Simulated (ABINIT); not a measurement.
CaF2 (Fluorite), 3 atoms in the cell. Symmetry: Fm-3m, No. 225, cubic system. The conventional cell has a = 5.462 Å, b = 5.462 Å, c = 5.462 Å, α = 90.00°, β = 90.00°, γ = 90.00°. Around Ca (site symmetry m-3m) lie 8 F at 2.37 Å. Around F (site symmetry -43m) lie 4 Ca at 2.37 Å. 

* Program: ABINIT 10.8.3 (patched build)
* Task: single point
* Functional: r2SCAN
* Potentials or basis: JTH PAW PBE v2.0
* Cutoff: 762 eV
* k mesh: 3 × 3 × 3
* Occupations: fermi-dirac, width 0.05 eV
* Spin: no spin polarisation
* Fine-grid cutoff: 1360.57 eV

Potentials or basis: JTH PAW PBE v2.0.

Command:

```console
$ abinit run.abi > log 2>&1
```

Hardware: 1 thread of Arm Neoverse N1, with other jobs on the host.

Q: How long does it take, and how much memory?

A: It took 42 s on 1 thread of Arm Neoverse N1 (shared host), peak memory 0.15 GiB. Counts: scf iterations 10, mpi ranks 1, k points 4, bands 16, plane waves 1956.
